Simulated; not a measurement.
## LDA, PBE, PBEsol and r²SCAN on RbH

```
CELL_PARAMETERS angstrom
0.00000 3.01850 3.01850
3.01850 0.00000 3.01850
3.01850 3.01850 0.00000
ATOMIC_POSITIONS crystal
Rb 0.00000 0.00000 0.00000
H 0.50000 0.50000 0.50000
```

Atoms are numbered in the order listed.

The cell is COD entry 9008709, as deposited and not checked against the literature; nothing was relaxed.

One fixed cell is solved with several functionals by all-electron LAPW, scalar-relativistically. A positive pressure means that the functional wants a larger cell.

Sampling and basis: a Γ-centred 9×9×9 k mesh, Fermi–Dirac smearing of 0.01 eV, basis error target 1 meV/atom, no spin polarisation.

(1) One of the runs gave P (GPa) = -0.62, gap over the k mesh and a high-symmetry path (eV) = 2.73, lowest level at Γ above −25 eV, from the valence-band top or, without a gap, the Fermi level (eV) = -10.02. Which setting was it?
A. PBEsol
B. PBE
C. r²SCAN
D. LDA

Results:

(1) A. The full set:
```tsv
setting	P (GPa)	gap over the k mesh and a high-symmetry path (eV)	lowest level at Γ above −25 eV, from the valence-band top or, without a gap, the Fermi level (eV)
PBE	0.08	2.92	-10.04
LDA	-1.47	2.53	-10.02
PBEsol	-0.62	2.73	-10.02
r²SCAN	-0.19	3.33	-10.37
```

Time and hardware: 4 timed runs behind this (inputs of 2 atoms) needed 3.1 to 4.5 s of wall time each, on one thread of Arm Neoverse V1 or Intel Xeon Platinum 8488C (Sapphire Rapids). Launch command: `dft run input.yaml --threads 1 --pin off --max-ram 2048MiB --backend cpu --events-out ev --progress --plain --runs-dir out`. The hosts were shared, and the program was a development build.
